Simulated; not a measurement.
Wanted: the native input for a run.

| Property | Result |
| --- | --- |
| Task | single point |
| Functional | PBEsol |
| Potentials or basis | built-in PAW |
| Cutoff | 420 eV (not typed: the program's choice for these potentials) |
| k mesh | 6 × 6 × 6 |
| Occupations | fermi-dirac, width 0.05 eV |
| Spin | collinear spin, ferromagnetic start |
| Starting moments | [7.0, 0.0, 0.0, 0.0] μB |
| Fixed moment | 7 μB |

GdPd3:

```
Gd Pd
1.0
     4.08000    0.00000    0.00000
     0.00000    4.08000    0.00000
     0.00000    0.00000    4.08000
Gd Pd
1 3
Direct
  0.00000 0.00000 0.00000
  0.50000 0.50000 0.00000
  0.50000 0.00000 0.50000
  0.00000 0.50000 0.50000
```

The input as run:

input.yaml

```yaml
crystal:
  lattice:
    - [4.08, 0.0, 0.0]
    - [0.0, 4.08, 0.0]
    - [0.0, 0.0, 4.08]
  atoms:
    - { symbol: Gd, position: [0.0, 0.0, 0.0], spin: 7.0 }
    - { symbol: Pd, position: [0.5, 0.5, 0.0] }
    - { symbol: Pd, position: [0.5, 0.0, 0.5] }
    - { symbol: Pd, position: [0.0, 0.5, 0.5] }
hamiltonian:
  xc: pbesol
  pseudopotentials: { kind: paw }
magnetization:
  spin_polarized: true
  initial_magnetization: 7.0
  spin_locking: { lock_magnetization: hard }
kpoints:
  mp_grid: { grid: [6, 6, 6] }
scf:
  occupations: { method: fermi_dirac, width: 0.05 }
  lower_state_search: "off"
output:
  forces: true
  stress: true
  eigenvalues: true
```

Potentials or basis: built-in PAW.

Launch:

```console
$ dft run input.yaml --threads 2 --pin off --max-ram 5632MiB --backend cpu --events-out ev --progress --plain --runs-dir out
```

Results of the run:

- Pressure: -0.7 GPa
- Net moment: 7.00 μB per cell
- Absolute moment: 7.09 μB per cell
- Site moments: Gd +6.92; Pd -0.01 μB

Caveat: spin-orbit coupling is left out, which moves the levels of the heavy elements; the total moment is fixed, so each spin has its own Fermi level; without U or exact exchange the f levels are misplaced, which can shift volumes; the PAW data sets come from PBE, with cores solved anew for the run's functional, which leaves a small shift of forces and pressure; the thresholds are loose for stress.

It took 24 s on 2 threads of Intel(R) Xeon(R) Platinum 8488C (Sapphire Rapids), with other jobs on the host, peak memory 0.69 GiB.
